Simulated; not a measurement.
## PbI2 under changes of volume

One of the cells (41.788 Å³/atom); the others are scaled copies at fixed shape and fractional positions:

```
CELL_PARAMETERS angstrom
4.55500 0.00000 0.00000
-2.27750 3.94475 0.00000
0.00000 0.00000 6.97700
ATOMIC_POSITIONS crystal
Pb 0.00000 0.00000 0.00000
I 0.66667 0.33333 0.73500
I 0.33333 0.66667 0.26500
```

```yaml
Program: an electronic-structure code
Functional: PBE
Potentials_or_basis: built-in PAW
Cutoff: "420 eV (not typed: the program's choice for these potentials)"
k_mesh: 7 × 7 × 4
Occupations: fermi-dirac, width 0.05 eV
Spin: no spin polarisation
```

```csv
volume (Å³/atom),energy over the lowest point (meV/atom),pressure (GPa),gap on the mesh (eV),largest force (eV/Å)
39.281,?,?,?,?
40.117,41.54,3.2,2.17,0.394
40.953,26.64,2.5,2.20,0.279
41.788,15.38,1.8,2.22,0.172
42.624,7.41,1.2,2.23,0.074
43.460,2.38,0.7,2.25,0.018
44.296,0.00,0.2,2.26,0.103
```

Question: What does the run at 39.281 Å³/atom give?

Answer: Energy over the lowest point 60.49 meV/atom; pressure 4.1 GPa; gap on the mesh 2.15 eV; largest force 0.518 eV/Å.

Worked out: A Birch-Murnaghan fit of order 3 (a polynomial in V^(-2/3)) to the other rows has its minimum at 44.71 Å³/atom, just outside them, with B0 = V·E''(V) = 23 GPa and B' = 4.6 at fixed shape and positions, which overstates the stiffness. It gives 60.52 meV/atom at 39.281 Å³/atom, against the run's 60.49, and -dE/dV = 4.1 GPa, against 4.1. A straight line through the other rows of the gap, of slope 0.881 eV per unit of ln V (its deformation potential), extrapolates to 2.16 eV, against the run's 2.15.

Energies are extrapolated to zero smearing.

Caveats: odd divisions of the mesh miss points on the zone boundary, where band edges often lie, so the gap on the mesh can be too wide; spin-orbit coupling is left out, which as a rule narrows the gap of such compounds by several tenths of an eV; this functional lacks dispersion, which binds the layers, so the pressure and a relaxed spacing across them are unreliable.

A mesh can miss the band edges.

Cost: 7 timed runs behind this (PBE single point; inputs of 3 atoms) needed 6.3 to 11 s of wall time each (median 8.6 s), on 2 threads of Intel Xeon at 2.5 GHz (Skylake/Cascade Lake). Launch command: `dft run input.yaml --threads 2 --pin off --max-ram 5632MiB --backend cpu --events-out ev --progress --plain --runs-dir out`. The hosts were shared, and the program was a development build.
